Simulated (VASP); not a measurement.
# Settings for BN: self-consistent run

BN, sheet, 2 atoms in the cell. PBEsol; PAW potentials N, B (PBE set). VASP 6.6.1.

Wanted: levels at the zone centre within 0.01 eV.

What the run is for: levels.

Levels at the zone centre: counted from the valence top at that point.

POSCAR:
```
BN
1.0
    2.4982400000      0.0000000000      0.0000000000
   -1.2491200000     -2.1635393048      0.0000000000
    0.0000000000      0.0000000000    -16.0000000000
N B
1 1
Direct
    0.0000000000      0.0000000000      0.5000000000
    0.3333333334      0.6666666666      0.5000000000
```

The series start from Plane-wave cutoff (eV): 520; k-point mesh: 10 × 10 × 1; Precision mode (PREC): Accurate; Electronic threshold (eV): 1e-6; Bands in all (NBANDS): 14; Aspherical gradient terms in the spheres (LASPH): yes; Electronic algorithm: ALGO=Normal; Density mixing: defaults; Delay and inner steps: defaults. Each series keeps the choices made before it, and each single choice may use up half of a tolerance.

## Plane-wave cutoff (eV)

| Plane-wave cutoff (eV) | Levels at the zone centre, largest deviation (eV) | SCF iterations | Time (s) |
|---|---|---|---|
| 400 | 0.014 | 19 | 10 |
| 460 | 0.002 | 19 | 18 |
| 520 | 0.002 | 19 | 20 |
| 600 | 0.001 | 19 | 26 |
| 720 (reference) | 0.000 | 19 | 33 |

Chosen: 460, the loosest value from which every tighter one stays within half of the tolerance.

## k-point mesh

| k-point mesh | Levels at the zone centre, largest deviation (eV) | SCF iterations | Time (s) |
|---|---|---|---|
| 3 × 3 × 1 | 0.052 | 20 | 7.7 |
| 4 × 4 × 1 | 0.007 | 19 | 8.0 |
| 5 × 5 × 1 | 0.007 | 20 | 11 |
| 7 × 7 × 1 | 0.000 | 19 | 12 |
| 8 × 8 × 1 | 0.000 | 19 | 14 |
| 10 × 10 × 1 | 0.000 | 19 | 18 |
| 13 × 13 × 1 | 0.000 | 19 | 20 |
| 16 × 16 × 1 | 0.000 | 19 | 41 |
| 20 × 20 × 1 (reference) | 0.000 | 19 | 45 |

Chosen: 7 × 7 × 1.

## Precision mode (PREC)

| Precision mode (PREC) | Levels at the zone centre, largest deviation (eV) | SCF iterations | Time (s) |
|---|---|---|---|
| SingleN | 0.059 | 20 | 5.9 |
| Normal | 0.005 | 19 | 5.2 |
| Accurate (reference) | 0.000 | 19 | 12 |

Chosen: Accurate; the one before it in the list is off by more than half of the tolerance.

## Electronic threshold (eV)

| Electronic threshold (eV) | Levels at the zone centre, largest deviation (eV) | SCF iterations | Time (s) |
|---|---|---|---|
| 0.001 | 0.043 | 12 | 8.1 |
| 0.0001 | 0.043 | 12 | 7.9 |
| 1e-5 | 0.000 | 18 | 10 |
| 1e-6 | 0.000 | 19 | 12 |
| 1e-7 | 0.000 | 21 | 12 |
| 1e-8 (reference) | 0.000 | 22 | 13 |

Chosen: 1e-5.

## Bands in all (NBANDS)

| Bands in all (NBANDS) | Levels at the zone centre, largest deviation (eV) | SCF iterations | Time (s) |
|---|---|---|---|
| 5 | 0.002 | 17 | 7.2 |
| 6 | 0.001 | 17 | 6.6 |
| 8 | 0.002 | 17 | 8.7 |
| 10 | 0.001 | 17 | 8.9 |
| 14 | 0.000 | 18 | 10 |
| 24 (reference) | 0.000 | 18 | 16 |

Chosen: 5.

## Aspherical gradient terms in the spheres (LASPH)

| Aspherical gradient terms in the spheres (LASPH) | Levels at the zone centre, largest deviation (eV) | SCF iterations | Time (s) |
|---|---|---|---|
| yes | 0.000 | 17 | 7.2 |
| no | 0.006 | 17 | 6.6 |

Chosen: yes; no other choice that stays within half of the tolerance saves 30 % of the time.

## Electronic algorithm

| Electronic algorithm | Levels at the zone centre, largest deviation (eV) | SCF iterations | Time (s) |
|---|---|---|---|
| ALGO=Normal | 0.000 | 17 | 7.2 |
| ALGO=Fast | 0.006 | 18 | 6.7 |
| ALGO=All ISEARCH=1 | 0.002 | 16 | 6.6 |
| ALGO=All ISEARCH=0 | 0.002 | 16 | 6.8 |
| ALGO=Damped TIME=0.4 | 0.001 | 21 | 5.6 |
| ALGO=Damped TIME=0.1 | 0.001 | 36 | 8.4 |
| ALGO=Old Fast | 0.001 | 18 | 6.1 |

Chosen: ALGO=Normal.

All of these runs have EDIFF = 1e-5, as chosen above, so part of the differences may be unfinished self-consistency or another electronic state.

## Density mixing

| Density mixing | Levels at the zone centre, largest deviation (eV) | SCF iterations | Time (s) |
|---|---|---|---|
| defaults | 0.000 | 17 | 7.2 |
| AMIN=0.01 | 0.001 | 18 | 7.2 |
| AMIX=0.2 AMIN=0.01 | 0.004 | 20 | 8.2 |
| BMIX=3.0 AMIN=0.01 | 0.002 | 30 | 10 |
| AMIX=0.1 BMIX=0.0001 | 0.001 | 13 | 6.1 |
| AMIX=0.8 | 0.003 | 16 | 7.4 |
| AMIX=0.6 | 0.002 | 17 | 7.1 |
| BMIX=0.5 | 0.005 | 16 | 6.1 |

Chosen: defaults.

## Delay and inner steps

| Delay and inner steps | Levels at the zone centre, largest deviation (eV) | SCF iterations | Time (s) |
|---|---|---|---|
| defaults | 0.000 | 17 | 7.2 |
| NELMDL=-2 | 0.002 | 16 | 7.4 |
| NELMDL=-8 | 0.000 | 20 | 7.0 |
| NELMDL=-12 | 0.001 | 24 | 8.2 |
| NRMM=2 | 0.002 | 18 | 7.8 |
| NRMM=6 | 0.000 | 17 | 7.2 |
| WEIMIN=0.001 | 0.000 | 17 | 6.3 |

Chosen: defaults.

## All choices together

| Input | Levels at the zone centre, largest deviation (eV) | Time (s) |
|---|---|---|
| the program's defaults (naive) | 0.035 | 3.0 |
| chosen settings | 0.005 | 7.2 |
| reference settings throughout | 0.000 | 176 |

The tolerance is met.

Values of the reference run: Levels at the zone centre: 0, 0, 6.114 eV from the valence top at Gamma.

## The input

INCAR:
```
SYSTEM = BN
  ALGO = Normal
  DIPOL = 0.5 0.5 0.500
  EDIFF = 1E-5
  EFERMI = MIDGAP
  ENCUT = 460
  GGA = PS
  GGA_COMPAT = .FALSE.
  IDIPOL = 3
  ISIF = 0
  ISMEAR = 0
  LASPH = .TRUE.
  LCHARG = .FALSE.
  LDIPOL = .TRUE.
  LREAL = .FALSE.
  LWAVE = .FALSE.
  NBANDS = 5
  NELM = 120
  PREC = Accurate
  SIGMA = 0.03
```

KPOINTS:
```
Automatic mesh
0
Gamma
  7 7 1
  0 0 0
```

Commands:
```
cat potpaw_PBE.64/N/POTCAR potpaw_PBE.64/B/POTCAR > POTCAR
mpirun -np 1 vasp_std > vasp.out
```

Limits: The sheet's bonds weren't relaxed.

The chosen input took VASP 6.6.1 7.2 s on 1 core (Intel Xeon Platinum 8488C (Sapphire Rapids)), a shared host.

## An input that fails: cutoff far too low

It runs to its end, but against the unchanged starting input it is off by 0.707 eV in the levels at the zone centre.

Changes against the starting input:
```
- NELM = 120
- ENCUT = 520
+ NELM = 81
+ ENCUT = 220
```
